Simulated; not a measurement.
**ZrPbO3: a vibration from a frozen displacement**

Method: DFT PBEsol, scalar-relativistic, plane waves, PAW. The runs took a 420 eV cutoff, a Γ-centred 6×6×6 mesh and Gaussian smearing (0.05 eV). Spin–orbit coupling is left out, which matters for the heavy elements here. No spin polarisation. Energies are free energies at this smearing, counted from the undisturbed cell; pressure is positive in compression.

The undisturbed cell (relaxed at this level; it needn't be the usual structure):

```yaml
crystal:
  lattice:
    - [4.11598, 0.00000, 0.00000]
    - [0.00000, 2.93047, 2.99744]
    - [0.00000, -2.93047, 2.99744]
  atoms:
    - { symbol: Zr, position: [0.50000, 0.49226, 0.49226] }
    - { symbol: Pb, position: [0.00000, 0.04978, 0.04978] }
    - { symbol: O, position: [0.50000, 0.43817, 0.97068] }
    - { symbol: O, position: [0.50000, 0.97068, 0.43817] }
    - { symbol: O, position: [0.00000, 0.44211, 0.44211] }
```

Atom 3 (O) is moved by x along the Cartesian unit vector (0.577, 0.577, 0.577); the cell and all other atoms stay fixed. The cell's volume is 72.31 Å³; the moved atoms weigh 15.999 u together and the others 330.422 u.

```
  x (Å)  ΔE (meV/cell) total force on the moved atoms along the move (eV/Å) pressure (GPa)
-0.3000         177.87                                                1.3680         -0.0367
-0.2250          92.76                                                0.9169         -0.1288
-0.1500          38.29                                                0.5479         -0.1233
-0.0750           8.89                                                0.2461         -0.0663
 0.0000           0.00                                               -0.0006          0.0007
 0.0750           7.88                                               -0.2030          0.0409
 0.1500          29.63                                               -0.3727          0.0244
 0.2250          63.29                                               -0.5227         -0.0687
 0.2625          84.25                                               -0.5948         -0.1466
 0.3000         107.91                                               -0.6672         -0.2450
```

Problem. What frequency belongs to this motion?

Solution. The force constant is k = −dF/dx = 2.994 eV/Å², from the parabola through x = -0.0750, 0 and 0.0750. In every cell the moved atoms swing against the rest, so the mass is μ = m₁m₂/(m₁ + m₂) = 15.260 u, and ν̃ = 521.5 cm⁻¹ × √(|k|/μ) = 231 cm⁻¹. The pattern needn't be a normal mode: ν̃² is then a weighted mean of the squared nonzero frequencies at the zone centre of this cell, taken without macroscopic field, so it lies between the lowest and the highest of them.

Problem. How far does the harmonic law reach?

Solution. At x = -0.300 Å, kx²/2 = 134.74 meV against the computed 177.87 meV (+32.0 %): the well stiffens in this direction at large amplitude.

Cost: 10 runs of about 2.9 core-minutes in all, on Arm Neoverse V2 (shared hosts).

The displaced oxygen sits in a single well that is clearly lopsided: the restoring force grows faster than linearly towards negative x and more slowly than linearly towards positive x, where the energy at 0.3000 Å is only 107.91 meV against 177.87 meV on the other side. The geometry suggests why. The move runs almost at right angles to both Zr–O bonds, so it mainly bends the Zr–O–Zr link rather than stretching it, which fits a moderate 231 cm⁻¹. Along the same line, negative x pushes the oxygen almost straight at a nearby Pb, while positive x takes it towards a much more distant one. Pauli repulsion in the short Pb–O contact is therefore the probable source of the strong cubic term. The unequal contacts reflect the polar off-centring of Pb, usually attributed to its 6s lone pair and Pb–O covalency. The positive curvature doesn't establish dynamical stability, since a weighted mean can hide an unstable mode, and the octahedral tilts typical of lead zirconate lie outside this cell.
